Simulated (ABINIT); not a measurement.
The system is HgSe.

```
Hg Se
1.0
     0.00000    2.90461    2.90461
     2.90461    0.00000    2.90461
     2.90461    2.90461    0.00000
Hg Se
1 1
Cartesian
  0.0000 0.0000 0.0000
  2.9046 2.9046 2.9046
```

Measurements of this composition are mostly on another form, of space group No. 216.

Base run:

| Quantity | Value |
| --- | --- |
| Program | ABINIT 10.8.3 (patched build) |
| Functional | LDA |
| Potentials or basis | JTH PAW PBE v2.0 |
| Cutoff | 626 eV |
| k mesh | 8 × 8 × 8 |
| Occupations | fermi-dirac, width 0.05 eV |
| Spin | no spin polarisation |

Its results: band gap on the k mesh none (metal or under the smearing width); pressure -6.2 GPa.

After a change of settings the same cell gave: band gap on the k mesh none (metal or under the smearing width); pressure -0.5 GPa. Which change was it?
A. functional from LDA to RPBE
B. functional from LDA to WC
C. functional from LDA to PBEsol
D. functional from LDA to PW91

D.

PW91 binds less tightly than LDA, so the same cell stands under more pressure.

Caveats: the PAW data sets were made with another functional, which shifts forces and pressure a little.

Runs at the PBE level aren't shown here.

Timing: 8 timed runs behind this (inputs of 2 atoms) took 61 to 95 s of wall time each (median 76 s), on one thread of Arm Neoverse N1. Among them: LDA single point, 64 s; RPBE single point, 75 s; WC single point, 79 s; PW91 single point, 95 s; PBEsol single point, 95 s. This isn't a like-for-like benchmark. The hosts were shared with other jobs.
